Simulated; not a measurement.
## LuF₃ (P-3m1) under strain

LuF₃ (P-3m1) from a database of computed structures, relaxed with r2SCAN. The symmetry is P-3m1 (No. 164, trigonal); conventional cell a = 3.866 Å, c = 4.268 Å, 13.81 Å³ an atom. Lu is surrounded by 8 F at 2.13–2.28 Å; F is surrounded by 3 Lu at 2.28 Å; F is surrounded by 2 Lu at 2.13 Å.

The axes x, y and z are those of this cell:
```yaml
crystal:
  lattice:
    - [3.86597, 0.00000, 0.00000]
    - [-1.93298, 3.34803, 0.00000]
    - [0.00000, 0.00000, 4.26754]
  atoms:
    - { symbol: Lu, position: [0.00000, 0.00000, 0.50000] }
    - { symbol: F, position: [0.33333, 0.66667, 0.60951] }
    - { symbol: F, position: [0.66667, 0.33333, 0.39049] }
    - { symbol: F, position: [0.00000, 0.00000, 0.00000] }
```

Unstrained: With PBE the valence top lies at K and the conduction bottom at Γ, 6.789 eV higher; the smallest vertical gap, at Γ, is 6.975 eV. The r2SCAN gap is indirect, 7.260 eV (K to Γ), below the direct gap of 7.428 eV at Γ. HSE06 gives an indirect gap of 9.427 eV, from K to Γ; the least direct gap is 9.634 eV at Γ. Meshes: PBE 12×12×6, r2SCAN 12×12×6, HSE06 6×6×4. Strains are changes of length per length, and xy shears are angles. After each strain the atoms were relaxed again with r2SCAN within the symmetry that the strain leaves, so tilts or polar shifts that break it weren't tested; points keep the names that they have in the unstrained zone. (Simulation; spin polarisation is off.)

Changes of the least gap in eV (an overlap counts as a negative gap):
```csv
strain,volume change (%),space group,PBE,r2SCAN,HSE06,"energy rise, r2SCAN (meV/atom)"
uniaxial +5.1 % along x,+5.1,C2/m,-0.170,-0.125,-0.348,17.7
uniaxial +1.61 % along z,+1.6,P-3m1,+0.027,+0.042,-0.049,3.4
"xy shear, engineering strain (angle) +0.44 %",0.0,P-1,0.000,0.000,-0.004,0.1
"epitaxial +1.79 % in the xy plane, free normal strain -0.20 %",+3.4,P-3m1,-0.098,-0.070,-0.216,6.0
```

Uniaxial +5.1 % along x, other directions held. HSE06: the gap goes from 9.427 to 9.079 eV (-0.348 eV); the edges go from K → Γ to (0.312, 0.344, 0) → Γ. Stress change with r2SCAN, compression positive: xx -7.58, yy -2.27, zz -0.86, yz -0.68 GPa.

Uniaxial +1.61 % along z, other directions held. HSE06: the gap goes from 9.427 to 9.378 eV (-0.049 eV); the edges move from K → Γ to M → Γ. Stress change with r2SCAN, compression positive: xx -0.33, yy -0.33, zz -4.80 GPa.

Xy shear, engineering strain (angle) +0.44 %. HSE06: the gap goes from 9.427 to 9.423 eV (-0.004 eV); the edges move from K → Γ to M → Γ. Stress change with r2SCAN, compression positive: xx 0.00, yy 0.00, zz 0.00, xy -0.27, xz -0.08 GPa.

Epitaxial +1.79 % in the xy plane, free normal strain -0.20 %. HSE06: the gap goes from 9.427 to 9.211 eV (-0.216 eV). Stress change with r2SCAN, compression positive: xx -3.86, yy -3.86, zz -0.06 GPa.

The runs are scalar-relativistic, without spin-orbit coupling.

Where an edge lies off the special points, it is a point of the mesh or the k point where a search put PBE's edge or least direct gap, reused for the other functionals, whose own edges may lie a little apart.

Coordinates of k points refer to the reciprocal vectors of the primitive cell of the runs.

The meshes of the hybrids are coarse, so their gaps aren't converged to the digits shown.

Wall-clock times with 4 atoms in the input: PBE single point (5 runs), 2.4 to 12 s each; r2SCAN single point (5 runs), 5.8 to 22 s each; HSE06 single point (5 runs), 38 to 68 s each. They ran on 4 threads of Arm Neoverse V2. Launch command: `dft run input.yaml --threads 4 --pin off --max-ram 4608MiB --backend cpu --events-out ev --progress --plain --runs-dir out`. This isn't a like-for-like benchmark. The hosts were shared with other jobs. The program was a development build.
